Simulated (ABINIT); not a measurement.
The system is TlCl.

```
Tl Cl
1.0
     3.83400    0.00000    0.00000
     0.00000    3.83400    0.00000
     0.00000    0.00000    3.83400
Tl Cl
1 1
Direct
  0.00000 0.00000 0.00000
  0.50000 0.50000 0.50000
```

Base run:

```yaml
Program: ABINIT 10.8.3 (patched build)
Functional: BLYP
Potentials_or_basis: JTH PAW PBE v2.0
Cutoff: 680 eV
k_mesh: 7 × 7 × 7
Occupations: fermi-dirac, width 0.05 eV
Spin: no spin polarisation
```

Its results: pressure 3.4 GPa.

Task: After a change of settings the same cell gave: pressure -1.8 GPa. Which change was it?
A. functional from BLYP to PBE; k mesh from 7 × 7 × 7 to 9 × 9 × 9
B. functional from BLYP to PBE; potentials or basis from JTH PAW PBE v2.0 to JTH PAW PBE v2.0 sp; valence electrons from 20 to 10
C. functional from BLYP to WC
D. functional from BLYP to PBE; k mesh from 7 × 7 × 7 to 3 × 3 × 3

Result: C.

WC binds more tightly than BLYP, so the same cell stands under less pressure.

Caveats: the PAW data sets were made with another functional, which shifts forces and pressure a little.

Time and hardware: 8 timed runs behind this (inputs of 2 atoms) took 9.7 to 97 s of wall time each (median 50 s), on one thread of Arm Neoverse V1. For example: PBE single point (2 runs), 9.7 to 45 s each; BLYP band structure, 97 s. This isn't a like-for-like benchmark. The hosts were shared with other jobs, which can slow a run.
